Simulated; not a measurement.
Crystal: C.

```xyz
2
Lattice="2.1273 -1.2283 0.0000 2.1273 1.2283 0.0000 -1.3791 0.0000 3.5028" Properties=species:S:1:pos:R:3 pbc="T T T"
C    -0.6699    0.0000    3.5025
C     3.5455    0.0000    0.0003
```

This is a stacking variant of graphite.

Base run:

- Program: an electronic-structure code
- Functional: r2SCAN
- Potentials or basis: all-electron LAPW, scalar-relativistic
- Cutoff: 528 eV (chosen from the basis error)
- Basis error allowed: 0.001 eV/atom
- k mesh: 13 × 13 × 8
- Occupations: fermi-dirac, width 0.05 eV
- Spin: no spin polarisation

Its results: pressure -0.4 GPa; largest force 0.011 eV/Å.

Q: The run is repeated on the same cell with these changes: functional from r2SCAN to PBEsol. What comes out?

A: Pressure 0.9 GPa; largest force 0.005 eV/Å.

Caveats: this functional lacks dispersion, which binds the layers, so the pressure and a relaxed spacing across them are unreliable (some runs).

Wall time of the runs with 2 atoms in the input: PBEsol band structure, 84 s; r2SCAN band structure, 88 s. They ran on one thread of Intel Xeon at 2.5 GHz (Skylake/Cascade Lake). This isn't a like-for-like benchmark. The hosts were shared, so the times are rough. The program was a development build.
